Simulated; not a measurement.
The system is HfPd.

```
Hf Pd
1.0
     3.30558    0.00000    0.00000
     0.00000    3.30558    0.00000
     0.00000    0.00000    3.30558
Hf Pd
1 1
Direct
  0.00000 0.00000 0.00000
  0.50000 0.50000 0.50000
```

The cell comes from a database or a generator and needn't be the stable form of this composition.

Base run:

```yaml
Program: an electronic-structure code
Functional: PBEsol
Potentials_or_basis: all-electron LAPW, scalar-relativistic
Cutoff: 255 eV (chosen from the basis error)
Basis_error_allowed: 0.001 eV/atom
k_mesh: 8 × 8 × 8
Occupations: fermi-dirac, width 0.05 eV
Spin: no spin polarisation
```

Its results: pressure -2.6 GPa.

Task: The run is repeated on the same cell with these changes: functional from PBEsol to BLYP. What comes out?

Result: Pressure 9.9 GPa.

BLYP binds less tightly than PBEsol, so the same cell stands under more pressure.

Wall-clock times with 2 atoms in the input: PBEsol band structure, 22 s; BLYP band structure, 25 s. They ran on one thread of Arm Neoverse V2. The times give a sense of scale, and aren't a controlled comparison. The hosts were shared with other jobs. The program was a development build.
